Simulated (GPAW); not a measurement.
Runs of GPAW 26.7.0 on SiC. Symmetry: P6_3mc, No. 186, hexagonal system. The conventional cell has a = 3.076 Å, b = 3.076 Å, c = 10.071 Å, α = 90.00°, β = 90.00°, γ = 120.00°. Around Si (site symmetry 3m) lie 4 C at 1.88 to 1.89 Å. Around Si (site symmetry 3m) lie 4 C at 1.88 to 1.89 Å. C (site symmetry 3m) is surrounded by 4 Si at 1.88 to 1.89 Å. Around C (site symmetry 3m) lie 4 Si at 1.88 to 1.89 Å. The cell is a database's computed one.

```tsv
task	level	potentials or basis	cell	optimizer	fmax	max steps	eigensolver	band path	gap on the mesh (eV)	pressure (GPa)	relaxed volume (Å³/atom)	largest force (eV/Å)
relaxation of cell and atoms	PBEsol+D4	PAW data sets generated in the run's folder for this functional, pw	relaxed	BFGS	0.02 eV/Å	100	-	-	2.11	0.0	10.28	0.01
relaxation of cell and atoms	BP86+D3	PAW data sets generated in the run's folder for this functional, pw	relaxed	FIRE	0.02 eV/Å	40	-	-	(a)	0.2	10.44	-
relaxation of cell and atoms	RPBE	the program's PAW data sets (release 1.2.1) made for this functional, pw	relaxed	LBFGS	0.02 eV/Å	40	-	-	2.23	0.0	10.72	0.01
band structure	BLYP	PAW data sets generated in the run's folder for this functional, pw	as given	-	-	-	davidson	GMKGALHA,LM,KH	2.53	(b)	-	0.01
```

Alike in all rows: no spin polarisation; k mesh 6 × 6 × 2; cutoff (eV) 800; smearing fermi-dirac 0.05 eV.

Problem. Fill in the values left out.

Solution. (a) 2.30; (b) 9.4.

Caveats: the real-space grid changes only in steps as the cell moves (some runs).

A k mesh can miss the band edges.

Runs at the PBE level aren't shown here.

Wall-clock times with 8 atoms in the input: PBEsol+D4 cell relaxation, 92 s; RPBE cell relaxation, 2 min; BLYP band structure, 2.8 min; BP86+D3 cell relaxation, 3.1 min. They ran on one thread of various Arm Neoverse and Intel Xeon processors. This isn't a like-for-like benchmark. The hosts were shared with other jobs, which can slow a run.
